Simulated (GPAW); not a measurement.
Runs of GPAW 26.7.0 on Ti3Sn. It takes space group Pm-3m (No. 221, cubic). The conventional cell has a = 4.157 Å, b = 4.157 Å, c = 4.157 Å, α = 90.00°, β = 90.00°, γ = 90.00°. Around Sn (site symmetry m-3m) lie 12 Ti at 2.94 Å. Around Ti (site symmetry 4/mmm) lie 4 Sn at 2.94 Å and 8 Ti at 2.94 Å. Measurements of this composition are mostly on another form, of space group No. 194.

| task | level | potentials or basis | cell | band path | band points | optimizer | fmax | max steps | gap on the mesh (eV) | pressure (GPa) | relaxed volume (Å³/atom) |
| --- | --- | --- | --- | --- | --- | --- | --- | --- | --- | --- | --- |
| band structure | PBEsol | PAW data sets generated in the run's folder for this functional, pw | as given | GXMGRX,MR | 80 | - | - | - | - | -4.1 | - |
| band structure | LDA | the program's PAW data sets (release 1.2.1) made for this functional, pw | as given | GXMGRX,MR | 80 | - | - | - | - | -8.0 | - |
| relaxation of cell and atoms | PBEsol | PAW data sets generated in the run's folder for this functional, pw | relaxed | - | - | BFGS | 0.02 eV/Å | 60 | none | 0.1 | 17.32 |
| relaxation of cell and atoms | PBEsol+D3(BJ)+ATM | PAW data sets generated in the run's folder for this functional, pw | relaxed | - | - | BFGS | 0.02 eV/Å | 60 | none | 0.0 | 16.72 |
| relaxation of cell and atoms | PBEsol+D3 | PAW data sets generated in the run's folder for this functional, pw | relaxed | - | - | BFGS | 0.02 eV/Å | 60 | none | 0.0 | (a) |
| relaxation of cell and atoms | PBEsol+D3(BJ) | PAW data sets generated in the run's folder for this functional, pw | relaxed | - | - | BFGS | 0.02 eV/Å | 60 | none | -0.1 | (b) |
| relaxation of cell and atoms | PBEsol+D4 | PAW data sets generated in the run's folder for this functional, pw | relaxed | - | - | BFGS | 0.02 eV/Å | 60 | none | 0.0 | 17.13 |

Alike in all rows: no spin polarisation; k mesh 7 × 7 × 7; cutoff (eV) 600; smearing fermi-dirac 0.05 eV.

**Question.** Estimate the missing entries.

**Answer.** (a) 16.76; (b) 16.58.

Caveats: the real-space grid changes only in steps as the cell moves (some runs); pairwise dispersion overbinds metals, which lowers pressure and volume (some runs).

A k mesh can miss the band edges, and the runs leave out spin-orbit coupling on Sn.

A gap of «none» marks a metal or a gap under the smearing width.

Not every run made on this cell is shown here.

Timing: 7 timed runs behind this (inputs of 4 atoms) needed 1.9 to 2.6 min of wall time each (median 2.5 min), on one thread of Arm Neoverse V1. Among them: PBEsol cell relaxation, 1.9 min; PBEsol+D4 cell relaxation, 2.5 min; LDA band structure, 2.5 min; PBEsol+D3 cell relaxation, 2.5 min; PBEsol+D3(BJ) cell relaxation, 2.5 min; PBEsol band structure, 2.6 min. Each time covers all that its run computed. The hosts were shared, so the times are rough.
